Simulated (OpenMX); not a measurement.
# ZnS (F-43m) in OpenMX: a series of runs

The runs below take ZnS through single point, with PBE.

Everything below comes from runs of OpenMX 3.8.5. Logs are shortened: lines on timing, memory, paths and dates and some standing lists are left out, and cuts for length are marked.

### Step 1. The undisturbed crystal

The structure is cubic, space group F-43m (No. 216). Conventional cell: a = 5.404 Å, b = 5.404 Å, c = 5.404 Å, α = 90.00°, β = 90.00°, γ = 90.00°. Around Zn (site symmetry -43m) lie 4 S at 2.34 Å. Around S (site symmetry -43m) lie 4 Zn at 2.34 Å.

### Step 2. Single point, PBE (strain xx of -0.01 (engineering), atoms clamped)

The input, ZnS.dat:

```
System.CurrrentDirectory             ./
System.Name                          ZnS
DATA.PATH                            ./DFT_DATA13
level.of.stdout                      1
level.of.fileout                     0
Species.Number                       2
<Definition.of.Atomic.Species
  Zn  Zn6.0H-s3p2d1          Zn_PBE13H
  S   S7.0-s2p2d1f1          S_PBE13
Definition.of.Atomic.Species>

Atoms.Number                         2
Atoms.SpeciesAndCoordinates.Unit     FRAC
<Atoms.SpeciesAndCoordinates
    1  Zn    0.7500000000    0.7500000000    0.7500000000  10.000 10.000
    2  S     0.0000000000    0.0000000000    0.0000000000   3.000  3.000
Atoms.SpeciesAndCoordinates>

Atoms.UnitVectors.Unit               Ang
<Atoms.UnitVectors
     0.0000000000    2.7020000000    2.7020000000
     2.6749800000    0.0000000000    2.7020000000
     2.6749800000    2.7020000000    0.0000000000
Atoms.UnitVectors>

scf.XcType                           GGA-PBE
scf.SpinPolarization                 off
scf.ElectronicTemperature            580.226
scf.energycutoff                     500.0
scf.maxIter                          100
scf.EigenvalueSolver                 band
scf.Kgrid                            9 9 9
scf.Mixing.Type                      rmm-diisk
scf.Init.Mixing.Weight               0.05
scf.Min.Mixing.Weight                0.001
scf.Max.Mixing.Weight                0.3
scf.Mixing.History                   25
scf.Mixing.StartPulay                8
scf.criterion                        1.0e-8
scf.stress.tensor                    on
MD.Type                              nomd
scf.Ngrid                            42 42 42
```

Potentials or basis: OpenMX 2013 PBE set, Zn6.0H-s3p2d1, S7.0-s2p2d1f1, fixed grid of 42 × 42 × 42 points.

Command:

```
$ openmx ZnS.dat -nt 1 > ZnS.std
```

ZnS.out:

```text
Required cutoff energy (Ryd) for 3D-grids = 504.2207
      Used cutoff energy (Ryd) for 3D-grids = 504.2207, 504.2207, 504.2207
  Num. of grids of a-, b-, and c-axes = 42, 42, 42

  Num.Grid1.    42
  Num.Grid2.    42
  Num.Grid3.    42

  Cell_Volume =    263.583203313555 (Bohr^3)
  GridVol     =      0.003557704396 (Bohr^3)
  Cell vectors (bohr) of the grid cell (gtv)
    gtv_a =  0.000000000000,  0.121572371932,  0.121572371932
    gtv_b =  0.120356648213,  0.000000000000,  0.121572371932
    gtv_c =  0.120356648213,  0.121572371932,  0.000000000000
    |gtv_a| =  0.171929297196
    |gtv_b| =  0.171071810612
    |gtv_c| =  0.171071810612

***********************************************************

***********************************************************
                  SCF history at MD= 1
***********************************************************

   SCF=   1  NormRD=  1.000000000000  Uele= -34.575256447855
   SCF=   2  NormRD=  1.035952929983  Uele= -34.706695984979
   SCF=   3  NormRD=  0.989005679782  Uele= -34.757892348782
   SCF=   4  NormRD=  0.528939611480  Uele= -35.305729166230
   SCF=   5  NormRD=  0.325748153568  Uele= -35.537104079886
   SCF=   6  NormRD=  0.224443696666  Uele= -35.613840450338
   SCF=   7  NormRD=  0.158330796643  Uele= -35.639185923102
   SCF=   8  NormRD=  0.111788909094  Uele= -35.647595873823
   SCF=   9  NormRD=  0.004859480858  Uele= -35.649586936599
   SCF=  10  NormRD=  0.000839998645  Uele= -35.655400989792
   SCF=  11  NormRD=  0.000265088963  Uele= -35.653939345278
   SCF=  12  NormRD=  0.000016948387  Uele= -35.654168354752
   SCF=  13  NormRD=  0.000000559873  Uele= -35.654152712104
   SCF=  14  NormRD=  0.000000412967  Uele= -35.654152841041
   SCF=  15  NormRD=  0.000000016186  Uele= -35.654152877697
   SCF=  16  NormRD=  0.000000000726  Uele= -35.654152887192

***********************************************************
        Total energy (Hartree) at MD = 1
***********************************************************

  Uele.        -35.654152887192

  Ukin.        121.751468051237
  UH0.       -1139.685576241360
  UH1.           0.015268487262
  Una.         -94.942163958401
  Unl.         -31.119292335786
  Uxc0.        -12.728011186488
  Uxc1.        -12.728011186488
  Ucore.       936.032137899094
  Uhub.          0.000000000000
[... 111 lines left out ...]
   19    0.27464347112904   0.27464347112904
   [... 15 higher levels ...]

***********************************************************
                   Mulliken populations
***********************************************************

  Total spin moment (muB)   0.000000000

                    Up spin      Down spin     Sum           Diff
      1   Zn      9.831613085  9.831613085  19.663226170   0.000000000
      2    S      3.168386915  3.168386915   6.336773830   0.000000000

 Sum of MulP: up   =    13.00000 down          =    13.00000
              total=    26.00000 ideal(neutral)=    26.00000

  Decomposed Mulliken populations

    1   Zn          Up spin      Down spin     Sum           Diff
            multiple
  s           0    0.999571998  0.999571998   1.999143997   0.000000000
   sum over m      0.999571998  0.999571998   1.999143997   0.000000000
  s           1    0.364680140  0.364680140   0.729360279   0.000000000
   sum over m      0.364680140  0.364680140   0.729360279   0.000000000
  s           2   -0.003479846 -0.003479846  -0.006959692   0.000000000
   sum over m     -0.003479846 -0.003479846  -0.006959692   0.000000000
   sum over m+mul  1.360772292  1.360772292   2.721544583   0.000000000
  px          0    0.999499116  0.999499116   1.998998232   0.000000000
  py          0    0.999501076  0.999501076   1.999002152   0.000000000
  pz          0    0.999501075  0.999501075   1.999002151   0.000000000
   sum over m      2.998501268  2.998501268   5.997002536   0.000000000
  px          1    0.164541865  0.164541865   0.329083729   0.000000000
  py          1    0.165368581  0.165368581   0.330737161   0.000000000
  pz          1    0.165368601  0.165368601   0.330737201   0.000000000
   sum over m      0.495279046  0.495279046   0.990558092   0.000000000
   sum over m+mul  3.493780314  3.493780314   6.987560628   0.000000000
  d3z^2-r^2   0    0.996774128  0.996774128   1.993548257   0.000000000
  dx^2-y^2    0    0.996788358  0.996788358   1.993576717   0.000000000
  dxy         0    0.994516901  0.994516901   1.989033801   0.000000000
  dxz         0    0.994516899  0.994516899   1.989033799   0.000000000
  dyz         0    0.994464192  0.994464192   1.988928385   0.000000000
   sum over m      4.977060479  4.977060479   9.954120959   0.000000000
   sum over m+mul  4.977060479  4.977060479   9.954120959   0.000000000

    2    S          Up spin      Down spin     Sum           Diff
            multiple
  s           0    0.904619355  0.904619355   1.809238710   0.000000000
   sum over m      0.904619355  0.904619355   1.809238710   0.000000000
  s           1    0.009967659  0.009967659   0.019935318   0.000000000
   sum over m      0.009967659  0.009967659   0.019935318   0.000000000
   sum over m+mul  0.914587014  0.914587014   1.829174028   0.000000000
  px          0    0.749035817  0.749035817   1.498071634   0.000000000
  py          0    0.747235366  0.747235366   1.494470733   0.000000000
  pz          0    0.747235383  0.747235383   1.494470765   0.000000000
   sum over m      2.243506566  2.243506566   4.487013132   0.000000000
  px          1    0.001083644  0.001083644   0.002167288   0.000000000
  py          1    0.001196502  0.001196502   0.002393005   0.000000000
  pz          1    0.001196514  0.001196514   0.002393029   0.000000000
   sum over m      0.003476661  0.003476661   0.006953322   0.000000000
   sum over m+mul  2.246983227  2.246983227   4.493966453   0.000000000
  d3z^2-r^2   0    0.008098773  0.008098773   0.016197546   0.000000000
  dx^2-y^2    0    0.007988866  0.007988866   0.015977732   0.000000000
  dxy         0    0.012326669  0.012326669   0.024653337   0.000000000
  dxz         0    0.012326669  0.012326669   0.024653338   0.000000000
  dyz         0    0.012296207  0.012296207   0.024592414   0.000000000
   sum over m      0.053037183  0.053037183   0.106074367   0.000000000
   sum over m+mul  0.053037183  0.053037183   0.106074367   0.000000000
  f5z^2-3r^2  0    0.000693715  0.000693715   0.001387430   0.000000000
  f5xz^2-xr^2 0   -0.009266983 -0.009266983  -0.018533965   0.000000000
  f5yz^2-yr^2 0   -0.009678741 -0.009678741  -0.019357483   0.000000000
  fzx^2-zy^2  0   -0.015738276 -0.015738276  -0.031476552   0.000000000
  fxyz        0   -0.001626338 -0.001626338  -0.003252676   0.000000000
  fx^3-3*xy^2 0   -0.005238043 -0.005238043  -0.010476085   0.000000000
  f3yx^2-y^3  0   -0.005365843 -0.005365843  -0.010731686   0.000000000
   sum over m     -0.046220509 -0.046220509  -0.092441018   0.000000000
   sum over m+mul -0.046220509 -0.046220509  -0.092441018   0.000000000

***********************************************************
       xyz-coordinates (Ang) and forces (Hartree/Bohr)
***********************************************************

<coordinates.forces
  2
    1    Zn     4.01247   4.05300   4.05300  -0.000210305290 -0.000202090708 -0.000202120286
    2     S     0.00000   0.00000   0.00000   0.000211000299  0.000202856406  0.000202886004
coordinates.forces>

***********************************************************
       Fractional coordinates of the final structure
***********************************************************

     1     Zn     0.75000000000000   0.75000000000000   0.75000000000000
     2      S     0.00000000000000   0.00000000000000   0.00000000000000
```

It took 53 s on 1 thread of AMD EPYC 9R45 (Zen 5), shared host; peak memory 0.72 GiB.

Results:

```yaml
Free_energy: -6351.2513 eV
Pressure: 6.4 GPa
Largest_force: 0.018 eV/Å
Band_gap_on_the_k_mesh: 2.37 eV, direct
Mulliken_charges: Zn +0.34; S -0.34 e
```

Forces in eV/Å, atoms in the order of the input:
```
Zn  -0.011 -0.010 -0.010
S    0.011  0.010  0.010
```

Caveat: the transition metal has a single d function, too few for pressures, volumes and moments; Mulliken charges move with the basis; the basis of atomic orbitals isn't converged, which shifts pressures, moduli and gaps.

### Step 3. Single point, PBE (strain yz of 0.01 (engineering), atoms clamped)

Changes to ZnS.dat since step 2:

```diff
@@ -20,5 +20,5 @@
 <Atoms.UnitVectors
-     0.0000000000    2.7020000000    2.7020000000
-     2.6749800000    0.0000000000    2.7020000000
-     2.6749800000    2.7020000000    0.0000000000
+     0.0000000000    2.7155100000    2.7155100000
+     2.7020000000    0.0135100000    2.7020000000
+     2.7020000000    2.7020000000    0.0135100000
 Atoms.UnitVectors>
```

Potentials or basis: OpenMX 2013 PBE set, Zn6.0H-s3p2d1, S7.0-s2p2d1f1, fixed grid of 42 × 42 × 42 points.

Command:

```
$ openmx ZnS.dat -nt 1 > ZnS.std
```

ZnS.out:

```text
Required cutoff energy (Ryd) for 3D-grids = 501.9691
      Used cutoff energy (Ryd) for 3D-grids = 497.5170, 504.1951, 504.1951
  Num. of grids of a-, b-, and c-axes = 42, 42, 42

  Num.Grid1.    42
  Num.Grid2.    42
  Num.Grid3.    42

  Cell_Volume =    266.239003771184 (Bohr^3)
  GridVol     =      0.003593550963 (Bohr^3)
  Cell vectors (bohr) of the grid cell (gtv)
    gtv_a =  0.000000000000,  0.122180233792,  0.122180233792
    gtv_b =  0.121572371932,  0.000607861860,  0.121572371932
    gtv_c =  0.121572371932,  0.121572371932,  0.000607861860
    |gtv_a| =  0.172788943682
    |gtv_b| =  0.171930371751
    |gtv_c| =  0.171930371751

***********************************************************

***********************************************************
                  SCF history at MD= 1
***********************************************************

   SCF=   1  NormRD=  1.000000000000  Uele= -34.561344427470
   SCF=   2  NormRD=  1.031574779144  Uele= -34.692589254212
   SCF=   3  NormRD=  0.984737336947  Uele= -34.743846028312
   SCF=   4  NormRD=  0.526239534441  Uele= -35.291309173068
   SCF=   5  NormRD=  0.324200932566  Uele= -35.522183605543
[... 185 lines left out ...]
   sum over m      0.905775211  0.905775211   1.811550423   0.000000000
  s           1    0.010019814  0.010019814   0.020039628   0.000000000
   sum over m      0.010019814  0.010019814   0.020039628   0.000000000
   sum over m+mul  0.915795025  0.915795025   1.831590051   0.000000000
  px          0    0.747813041  0.747813041   1.495626082   0.000000000
  py          0    0.747838499  0.747838499   1.495676998   0.000000000
  pz          0    0.747838515  0.747838515   1.495677031   0.000000000
   sum over m      2.243490055  2.243490055   4.486980110   0.000000000
  px          1    0.001164609  0.001164609   0.002329219   0.000000000
  py          1    0.001167799  0.001167799   0.002335597   0.000000000
  pz          1    0.001167812  0.001167812   0.002335623   0.000000000
   sum over m      0.003500220  0.003500220   0.007000439   0.000000000
   sum over m+mul  2.246990275  2.246990275   4.493980549   0.000000000
  d3z^2-r^2   0    0.007804016  0.007804016   0.015608033   0.000000000
  dx^2-y^2    0    0.007805656  0.007805656   0.015611311   0.000000000
  dxy         0    0.012049948  0.012049948   0.024099897   0.000000000
  dxz         0    0.012049949  0.012049949   0.024099898   0.000000000
  dyz         0    0.012049021  0.012049021   0.024098043   0.000000000
   sum over m      0.051758591  0.051758591   0.103517182   0.000000000
   sum over m+mul  0.051758591  0.051758591   0.103517182   0.000000000
  f5z^2-3r^2  0    0.000788229  0.000788229   0.001576457   0.000000000
  f5xz^2-xr^2 0   -0.009228070 -0.009228070  -0.018456141   0.000000000
  f5yz^2-yr^2 0   -0.009234593 -0.009234593  -0.018469185   0.000000000
  fzx^2-zy^2  0   -0.015243649 -0.015243649  -0.030487297   0.000000000
  fxyz        0   -0.001234290 -0.001234290  -0.002468580   0.000000000
  fx^3-3*xy^2 0   -0.005222774 -0.005222774  -0.010445548   0.000000000
  f3yx^2-y^3  0   -0.005220844 -0.005220844  -0.010441688   0.000000000
   sum over m     -0.044595991 -0.044595991  -0.089191982   0.000000000
   sum over m+mul -0.044595991 -0.044595991  -0.089191982   0.000000000

***********************************************************
       xyz-coordinates (Ang) and forces (Hartree/Bohr)
***********************************************************

<coordinates.forces
  2
    1    Zn     4.05300   4.07327   4.07327   0.001309033820 -0.000203118841 -0.000203148022
    2     S     0.00000   0.00000   0.00000  -0.001276807685  0.000203917937  0.000203947142
coordinates.forces>

***********************************************************
       Fractional coordinates of the final structure
***********************************************************

     1     Zn     0.75000000000000   0.75000000000000   0.75000000000000
     2      S     0.00000000000000   0.00000000000000   0.00000000000000
```

Wall time 44 s (1 thread of AMD EPYC 9R45 (Zen 5), shared host); peak memory 0.72 GiB.

Results:

| Item | Value |
| --- | --- |
| Free energy | -6351.2662 eV |
| Pressure | 5.5 GPa |
| Largest force | 0.069 eV/Å |
| Band gap on the k mesh | 2.32 eV, direct |
| Mulliken charges | Zn +0.34; S -0.34 e |

Forces in eV/Å, atoms in the order of the input:
```
Zn   0.067 -0.010 -0.010
S   -0.066  0.010  0.010
```

Levels at points of the mesh, in eV from the valence-band top:
```csv
k point,band 10,band 11,band 12,band 13,band 14,band 15,band 16,band 17
"(0.00, 0.00, 0.00)",-6.29,-0.04,-0.02,0.00,2.32,6.31,6.38,6.45
```

Caveat: the transition metal has a single d function, too few for pressures, volumes and moments; Mulliken charges move with the basis; the basis of atomic orbitals isn't converged, which shifts pressures, moduli and gaps.
